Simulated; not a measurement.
Runs of the program on ZrO2. The typed cell holds 9 atoms: a = 5.421 Å, b = 5.426 Å, c = 5.743 Å, α = 107.33°, β = 107.32°, γ = 110.93°. The cell comes from a database or a generator and needn't be the stable form of this composition.

```csv
task,level,cell,k mesh,cutoff (eV),points for each segment of the path,gap on the mesh (eV),pressure (GPa),relaxed volume (Å³/atom),largest force (eV/Å)
density of states,r2SCAN,as given,5 × 5 × 5,500,-,4.62,(a),-,0.02
single point,PBE,as given,8 × 8 × 8,420,-,4.07,2.4,-,0.16
relaxation of cell and atoms,revPBE,relaxed,6 × 6 × 6,420,-,4.02,0.0,15.36,0.01
relaxation of cell and atoms,RPBE,relaxed,6 × 6 × 6,420,-,4.02,0.0,15.44,0.01
band structure,BLYP,as given,6 × 6 × 6,420,10,(d),6.8,-,0.40
relaxation of cell and atoms,PBEsol+D4,relaxed,6 × 6 × 6,420,-,(b),0.0,14.59,-
band structure,revPBE,as given,6 × 6 × 6,420,10,4.11,(c),-,0.30
relaxation of the atoms,PBE,atoms relaxed,5 × 5 × 5,420,-,4.08,1.9,-,0.01
```

Alike in all rows: potentials or basis built-in PAW; no spin polarisation; smearing fermi-dirac 0.05 eV.

**Question.** Estimate the missing entries.

**Answer.** (a) -0.2; (b) 4.06; (c) 4.7; (d) 4.09.

Caveats: the PAW data sets come from PBE, with cores solved anew for the run's functional, which leaves a small shift of forces and pressure (some runs); the plane-wave basis is chosen anew once the cell has moved, so the energies of steps on either side of that aren't comparable (some runs); odd divisions of the mesh miss points on the zone boundary, where band edges often lie, so the gap on the mesh can be too wide (some runs); the density of states is complete only up to the lowest level of the last band computed (some runs); the thresholds are loose for stress (some runs).

A k mesh can miss the band edges, and the runs leave out spin-orbit coupling on Zr.

Time and hardware: 8 timed runs behind this (inputs of 9 atoms) needed 19 to 93 s of wall time each (median 30 s), on 4 threads of Arm Neoverse V1. Among them: revPBE band structure, 19 s; BLYP band structure, 20 s; PBE single point, 23 s; PBEsol+D4 cell relaxation, 82 s; RPBE cell relaxation, 83 s; revPBE cell relaxation, 93 s. Launch command: `dft run input.yaml --threads 4 --pin off --max-ram 11264MiB --backend cpu --events-out ev --progress --plain --runs-dir out`. Each time covers all that its run computed. The hosts were shared, and the program was a development build.
